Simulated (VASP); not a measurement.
Input of a VASP 6.6.1 run:

The input INCAR:

```
SYSTEM = Al2O3
ALGO = Fast
EDIFF = 1E-7
ENCUT = 520
ISIF = 2
ISMEAR = 0
LASPH = .True.
LCHARG = .False.
LORBIT = 11
LREAL = .False.
LWAVE = .False.
NELM = 100
PREC = Accurate
SIGMA = 0.02
```

Contents of KPOINTS:

```
k-points
0
Gamma
  10 10 10
  0 0 0
```

File POSCAR:

```
Al2O3
1.0
    1.5008432480      0.8665122532      5.7667137800
   -1.5008432480      0.8665122532      5.7667137800
    0.0000000000     -1.7330245065      5.7667137800
Al O
2 3
Direct
    0.3067396100      0.3067396100      0.3067396100
    0.8070612800      0.8070612800      0.8070612800
    0.1934948100      0.1934948100      0.1934948100
    0.4178758700      0.4178758700      0.4178758700
    0.9718274100      0.9718274100      0.9718274100
```

Potentials or basis: VASP PAW LDA potentials, release 64 (Al, O).

Launch:

```sh
$ cat potpaw_LDA.64/Al/POTCAR potpaw_LDA.64/O/POTCAR > POTCAR
$ mpirun -np 1 vasp_std > vasp.out
```

**Question.** Estimate the band gap on the k mesh.

**Answer.** 4.22 eV, direct.

**Question.** What does it give for the pressure?

**Answer.** -3.0 GPa.

**Question.** What does it give for the largest force?

**Answer.** 0.020 eV/Å.

Forces on the atoms (eV/Å):
```
Al   0.000  0.000  0.003
Al   0.000  0.000 -0.020
O    0.000  0.000  0.006
O    0.000  0.000  0.013
O    0.000  0.000 -0.002
```

A k mesh can miss the band edges.

The VASP run behind this (5 atoms in its input) took 2.3 min on one MPI rank of Intel Xeon 6975P-C (Granite Rapids). The host was shared, so the time is rough.
